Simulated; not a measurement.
# CaPtO3 (database structure): how the settings move a single-point run

Aim: see which settings change the result for CaPtO3 (database structure), by how much, and at what cost.

Program: an electronic-structure code. Level of theory: reference: DFT PBE, plane waves, PAW, scalar-relativistic, no spin polarisation. These are calculated values, not measurements.

## Step 1: The starting structure

Symmetry: Cmcm, No. 63, orthorhombic system. Conventional cell: a = 3.118 Å, b = 9.897 Å, c = 7.335 Å, α = 90.00°, β = 90.00°, γ = 90.00°. Around O (site symmetry m2m) lie 2 Pt at 2.01 Å and 2 Ca at 2.26 Å. Ca (site symmetry m2m) is surrounded by 8 O at 2.26 to 2.50 Å. O (site symmetry m) has 2 Pt at 2.01 Å and 3 Ca at 2.49 to 2.50 Å as nearest neighbours. Pt (site symmetry 2/m) has 6 O at 2.01 Å as nearest neighbours.

Structure file:

```xyz
10
Lattice="3.1184 0.0000 0.0000 1.5592 -4.9484 0.0000 0.0000 0.0000 -7.3347" Properties=species:S:1:pos:R:3 pbc="T T T"
O     3.1184   -0.8313   -5.5010
O     1.5592   -4.1171   -1.8337
Ca    1.5592   -2.4663   -5.5010
Ca    3.1184   -2.4821   -1.8337
O     3.1184   -3.7163   -7.0068
O     1.5592   -1.2322   -3.3395
O     1.5592   -1.2322   -0.3279
O     3.1184   -3.7163   -3.9952
Pt    0.0000    0.0000    0.0000
Pt    0.0000    0.0000   -3.6673
```

## Step 2: Baseline

input.yaml

```yaml
crystal:
  lattice:
    - [3.118428, 0.0, 0.0]
    - [1.559214, -4.948428, 0.0]
    - [0.0, 0.0, -7.334677]
  atoms:
    - { symbol: O, position: [0.916, 0.168, 0.75] }
    - { symbol: O, position: [0.084, 0.832, 0.25] }
    - { symbol: Ca, position: [0.2508, 0.4984, 0.75] }
    - { symbol: Ca, position: [0.7492, 0.5016, 0.25] }
    - { symbol: O, position: [0.6245, 0.751, 0.9553] }
    - { symbol: O, position: [0.3755, 0.249, 0.4553] }
    - { symbol: O, position: [0.3755, 0.249, 0.0447] }
    - { symbol: O, position: [0.6245, 0.751, 0.5447] }
    - { symbol: Pt, position: [0.0, 0.0, 0.0] }
    - { symbol: Pt, position: [0.0, 0.0, 0.5] }
  symmetry: { tolerance: 0.0003 }
kpoints:
  mp_grid: { grid: [6, 6, 3], shift: [0, 0, 0] }
magnetization:
  spin_polarized: false
scf:
  occupations: { method: fermi_dirac, width: 0.0745 }
hamiltonian:
  pseudopotentials: { kind: paw }
  xc: pbe
basis:
  ecutwfc: 420
output:
  forces: true
  stress: true
  eigenvalues: true
  write_density: true
  write_potential: true
  elf: true
  volumetric_format: npy
```

Command:

```bash
$ dft run input.yaml --threads 1 --pin off --max-ram 2560MiB --backend cpu --events-out ev --progress --plain --runs-dir out
```

Log, cut to the lines that bear on the results:

```text
Warning: RAYON_NUM_THREADS=1 ignored (pool sized by the plan → 1); use --threads N
[...]
Pseudopotentials: kind: paw
Pseudopotential: O, paw, valence charge 6, recommended cutoff 420 eV (normal), O.paw
Pseudopotential: Ca, paw, valence charge 10, recommended cutoff 420 eV (normal), Ca.paw
Pseudopotential: Pt, paw, valence charge 18, recommended cutoff 420 eV (normal), Pt.paw
Functional definition: PBE
[...]
Crystal: 10 atoms, lattice volume = 113.184 Å³
Basis set: ecut = 420 eV, 2217 PW (Γ), exchange–correlation on 48×72×100 points (8 copies of the dense FFT grid, shifted against one another)
Bands: 56, of which v1, the nominal top of the filled ones, is band 46 counted from 1 (45 counted from 0)
Symmetry: 8 space group operations
Space group: Cmcm (ITA 63), of the structure as read, at distance tolerance 1.5e-3 Å
k-points: 26 of 108
[...]
SCF iter   1: F=—  HF=-32085.131406 eV  |F-HF|=—  |Δ(HF+E_count)|=         —  Δρ=5.41e-3  dr2=1.80e-2  ethr=1.77e-3  ⟨swp⟩=8.0  Hψ=6067  notcnv=0  defer=24
[...]
SCF iter   7: F=-32085.132262 eV  HF=-32085.132262 eV  |F-HF|=1.74e-9  |Δ(HF+E_count)|=   3.77e-8  Δρ=2.36e-6  dr2=4.85e-9  ethr=1.09e-10  ⟨swp⟩=13.7  Hψ=9414  notcnv=0
[...]
SCF converged after 7 iterations
Free energy (F): -32085.132262 eV
[...]
E sigma→0 (E₀):  -32085.132251 eV
Entropy (-TS):   -0.000023 eV (-0.002 meV/atom)
Fermi energy:    13.245476 eV
[...]
--- Forces (eV/Å), atoms counted from 1 ---
  atom   1  O      0.00000000    -0.05184036     0.00000000
  atom   2  O      0.00000000     0.05184036     0.00000000
  atom   3  Ca     0.00000000    -0.20114476     0.00000000
  atom   4  Ca     0.00000000     0.20114476     0.00000000
  atom   5  O     -0.00000000     0.99623222     0.35049317
  atom   6  O      0.00000000    -0.99623222     0.35049317
  atom   7  O      0.00000000    -0.99623222    -0.35049317
  atom   8  O     -0.00000000     0.99623222    -0.35049317
[...]
--- Stress (GPa, compression-positive) ---
       13.942127       0.000000       0.000000
        0.000000       9.707419       0.000000
        0.000000       0.000000       5.850330
  P = ⅓ Tr σ = 9.8333 GPa (98.333 kbar)
--- Band table (eV; the first three rows and the last of 26) ---
[...]
```

Run time: 6.6 s. Hardware: 1 thread of Intel Xeon 6975P-C (Granite Rapids), shared host; peak memory 0.45 GiB.

## Step 3: A run with other settings

Edit input.yaml of step 2 so:

```diff
@@ -23,2 +23,3 @@
   occupations: { method: fermi_dirac, width: 0.0745 }
+  convergence: { dr2_threshold: 1.0e-06 }
 hamiltonian:
@@ -36 +37,2 @@
   volumetric_format: npy
+total_charge: 1
```

Command:

```bash
$ dft run input.yaml --threads 1 --pin off --max-ram 2560MiB --backend cpu --events-out ev --progress --plain --runs-dir out
```

Log, cut to the lines that bear on the results:

```text
Warning: scf.convergence.dr2_threshold = 1e-6 eV is looser than this run's default, which is 1e-7 eV or tighter. The error in the forces grows as the threshold's square root, so leave the key out unless less accurate forces are enough
Warning: output.stress: scf.convergence.dr2_threshold = 1e-6 eV is looser than the 1e-9 eV advised for a printed stress (1e-10 eV for each atom of the cell: 10). What an SCF threshold leaves in a stress goes as its square root, and in the free energy as the threshold itself, and one [...]
Warning: RAYON_NUM_THREADS=1 ignored (pool sized by the plan → 1); use --threads N
[...]
Pseudopotentials: kind: paw
Pseudopotential: O, paw, valence charge 6, recommended cutoff 420 eV (normal), O.paw
Pseudopotential: Ca, paw, valence charge 10, recommended cutoff 420 eV (normal), Ca.paw
Pseudopotential: Pt, paw, valence charge 18, recommended cutoff 420 eV (normal), Pt.paw
Functional definition: PBE
[...]
Crystal: 10 atoms, lattice volume = 113.184 Å³
Basis set: ecut = 420 eV, 2217 PW (Γ), exchange–correlation on 48×72×100 points (8 copies of the dense FFT grid, shifted against one another)
[...]
k-points: 26 of 108
[...]
SCF iter   1: F=—  HF=-32097.704542 eV  |F-HF|=—  |Δ(HF+E_count)|=         —  Δρ=3.13e-2  dr2=1.21e0  ethr=1.77e-3  ⟨swp⟩=7.8  Hψ=6019  notcnv=0  defer=24
[...]
SCF iter   8: F=-32097.386761 eV  HF=-32097.386761 eV  |F-HF|=3.19e-8  |Δ(HF+E_count)|=   1.16e-7  Δρ=9.03e-6  dr2=1.73e-7  ethr=1.10e-9  ⟨swp⟩=14.5  Hψ=10556  notcnv=0
[...]
SCF converged after 8 iterations
Free energy (F): -32097.386761 eV
[...]
E sigma→0 (E₀):  -32097.332579 eV
Entropy (-TS):   -0.108365 eV (-10.837 meV/atom)
Fermi energy:    11.973332 eV
[...]
--- Forces (eV/Å), atoms counted from 1 ---
  atom   1  O      0.00000000     0.76037045     0.00000000
  atom   2  O      0.00000000    -0.76037045     0.00000000
  atom   3  Ca     0.00000000    -0.26724942     0.00000000
  atom   4  Ca     0.00000000     0.26724942     0.00000000
  atom   5  O     -0.00000000     0.28115301     0.33713831
  atom   6  O     -0.00000000    -0.28115301     0.33713831
  atom   7  O     -0.00000000    -0.28115301    -0.33713831
  atom   8  O     -0.00000000     0.28115301    -0.33713831
[...]
--- Stress (GPa, compression-positive) ---
       15.882870       0.000000       0.000000
        0.000000      13.052110       0.000000
        0.000000       0.000000       7.256916
  P = ⅓ Tr σ = 12.0640 GPa (120.640 kbar)
--- Band table (eV; the first three rows and the last of 26) ---
[...]
```

Run time: 8.8 s. Hardware: 1 thread of Intel Xeon 6975P-C (Granite Rapids), shared host; peak memory 0.46 GiB.

## Step 4: Can this result be trusted?

The run converged and reported no error, with warnings (force scf threshold loose, stress scf threshold loose). Its log warns: «scf.convergence.dr2_threshold = 1e-6 eV is looser than this run's default, which is 1e-7 eV or tighter. The error in the forces grows as the threshold's square root ...»

Look at the input: total_charge is 1. The typed charge changes the electron count, so this is no longer the system that was meant.

To undo it: delete total_charge (the default then holds).

After a change of charge the difference of the totals has no physical meaning; the pressure goes from 9.8 to 12.1 GPa, the Fermi level moves into a band, so no gap parts filled from empty levels (it was 1.47 eV) and the largest force goes from 1.06 to 0.76 eV/Å. A charged periodic cell is neutralised by a uniform background, so its energy and pressure also depend on the cell's size.

## Step 5: A further run, with the input changed

Edit input.yaml of step 2 so:

```diff
@@ -18,3 +18,3 @@
 kpoints:
-  mp_grid: { grid: [6, 6, 3], shift: [0, 0, 0] }
+  mp_grid: { grid: [6, 6, 3], shift: [0.5, 0.5, 0.5] }
 magnetization:
@@ -28,2 +28,3 @@
   ecutwfc: 420
+  ecutrho_ratio: 4
 output:
@@ -32,5 +33,2 @@
   eigenvalues: true
-  write_density: true
-  write_potential: true
-  elf: true
-  volumetric_format: npy
+total_charge: 1
```

Command:

```bash
$ dft run input.yaml --threads 1 --pin off --max-ram 2560MiB --backend cpu --events-out ev --progress --plain --runs-dir out
```

Log, cut to the lines that bear on the results:

```text
Warning: crystal.symmetry: narrowed to the stabiliser of the k-point mesh — unitary ops 8 → 4; excluded 4 operations that carry a point of the 6×6×3 mesh (shift [0.5, 0.5, 0.5]) off the mesh (the run samples exactly the mesh kpoints.mp_grid names, as under crystal.symmetry.detect: false, [...]
Warning: RAYON_NUM_THREADS=1 ignored (pool sized by the plan → 1); use --threads N
[...]
Pseudopotentials: kind: paw
Pseudopotential: O, paw, valence charge 6, recommended cutoff 420 eV (normal), O.paw
Pseudopotential: Ca, paw, valence charge 10, recommended cutoff 420 eV (normal), Ca.paw
Pseudopotential: Pt, paw, valence charge 18, recommended cutoff 420 eV (normal), Pt.paw
Functional definition: PBE
[...]
Crystal: 10 atoms, lattice volume = 113.184 Å³
Basis set: ecut = 420 eV, 2217 PW (Γ), exchange–correlation on 48×72×100 points (8 copies of the dense FFT grid, shifted against one another)
Bands: 56, of which v1, the nominal top of the filled ones, is band 46 counted from 1 (45 counted from 0)
Symmetry: 4 space group operations
[...]
SCF iter   9: F=-32097.380268 eV  HF=-32097.380268 eV  |F-HF|=8.07e-9  |Δ(HF+E_count)|=   4.66e-8  Δρ=3.96e-6  dr2=3.06e-8  ethr=1.10e-10  ⟨swp⟩=10.7  Hψ=8448  notcnv=0
[...]
SCF converged after 9 iterations
Free energy (F): -32097.380268 eV
[...]
E sigma→0 (E₀):  -32097.318156 eV
Entropy (-TS):   -0.124224 eV (-12.422 meV/atom)
Fermi energy:    11.976690 eV
[...]
--- Forces (eV/Å), atoms counted from 1 ---
  atom   1  O     -0.00001183     0.74245589     0.00000000
  atom   2  O      0.00001183    -0.74245589     0.00000000
  atom   3  Ca     0.00001051    -0.26517956     0.00000000
  atom   4  Ca    -0.00001051     0.26517956     0.00000000
  atom   5  O     -0.00002314     0.28562174     0.33291327
  atom   6  O      0.00002314    -0.28562174     0.33291327
  atom   7  O      0.00002314    -0.28562174    -0.33291327
  atom   8  O     -0.00002314     0.28562174    -0.33291327
[...]
--- Stress (GPa, compression-positive) ---
       15.998101      -0.000068       0.000000
       -0.000068      13.108085       0.000000
        0.000000       0.000000       7.253028
  P = ⅓ Tr σ = 12.1197 GPa (121.197 kbar)
--- Band table (eV; the first three rows and the last of 36) ---
[...]
```

Wall time 9.6 s (1 thread of Intel Xeon 6975P-C (Granite Rapids), shared host); peak memory 0.5 GiB.

## Step 6: A look at that input

The run converged and reported no error, with warnings (symmetry narrowed by mesh). Its log warns: «crystal.symmetry: narrowed to the stabiliser of the k-point mesh — unitary ops 8 → 4; excluded 4 operations that carry a point of the 6×6×3 mesh (shift [0.5, 0.5 ...»

The suspect setting: total_charge is 1. The net charge is not the one intended, so the run treats another number of electrons.

The way back: delete total_charge (the default then holds).

Total energies don't compare across a change of charge; the pressure goes from 9.8 to 12.1 GPa, the Fermi level moves into a band, so no gap parts filled from empty levels (it was 1.47 eV) and the largest force goes from 1.06 to 0.74 eV/Å. The k-point mesh changed too.

## Step 7: Variant: eigensolver.kind davidson

Edit input.yaml of step 2 so:

```diff
@@ -23,2 +23,3 @@
   occupations: { method: fermi_dirac, width: 0.0745 }
+  eigensolver: { kind: davidson }
 hamiltonian:
@@ -32,5 +33 @@
   eigenvalues: true
-  write_density: true
-  write_potential: true
-  elf: true
-  volumetric_format: npy
```

Command:

```bash
$ dft run input.yaml --threads 1 --pin off --max-ram 2560MiB --backend cpu --events-out ev --progress --plain --runs-dir out
```

Log, cut to the lines that bear on the results:

```text
Warning: RAYON_NUM_THREADS=1 ignored (pool sized by the plan → 1); use --threads N
[...]
Pseudopotentials: kind: paw
Pseudopotential: O, paw, valence charge 6, recommended cutoff 420 eV (normal), O.paw
Pseudopotential: Ca, paw, valence charge 10, recommended cutoff 420 eV (normal), Ca.paw
Pseudopotential: Pt, paw, valence charge 18, recommended cutoff 420 eV (normal), Pt.paw
Functional definition: PBE
[...]
Crystal: 10 atoms, lattice volume = 113.184 Å³
Basis set: ecut = 420 eV, 2217 PW (Γ), exchange–correlation on 48×72×100 points (8 copies of the dense FFT grid, shifted against one another)
Bands: 56, of which v1, the nominal top of the filled ones, is band 46 counted from 1 (45 counted from 0)
Symmetry: 8 space group operations
Space group: Cmcm (ITA 63), of the structure as read, at distance tolerance 1.5e-3 Å
k-points: 26 of 108
[...]
SCF converged after 6 iterations
Free energy (F): -32085.132262 eV
[...]
E sigma→0 (E₀):  -32085.132251 eV
Entropy (-TS):   -0.000023 eV (-0.002 meV/atom)
Fermi energy:    13.245487 eV
[...]
--- Forces (eV/Å), atoms counted from 1 ---
  atom   1  O      0.00000000    -0.05195602     0.00000000
  atom   2  O      0.00000000     0.05195602     0.00000000
  atom   3  Ca     0.00000000    -0.20118031     0.00000000
  atom   4  Ca     0.00000000     0.20118031     0.00000000
  atom   5  O      0.00000000     0.99625385     0.35049454
  atom   6  O     -0.00000000    -0.99625385     0.35049454
  atom   7  O     -0.00000000    -0.99625385    -0.35049454
  atom   8  O      0.00000000     0.99625385    -0.35049454
[...]
--- Stress (GPa, compression-positive) ---
       13.942338       0.000000       0.000000
        0.000000       9.707767       0.000000
        0.000000       0.000000       5.851026
  P = ⅓ Tr σ = 9.8337 GPa (98.337 kbar)
--- Band table (eV; the first three rows and the last of 26) ---
[...]
```

Run time: 7.9 s. Hardware: 1 thread of Intel Xeon 6975P-C (Granite Rapids), shared host; peak memory 0.45 GiB.

With the changed solver the energy agrees within 0.5 meV/atom.

[end of part 1 of 2]
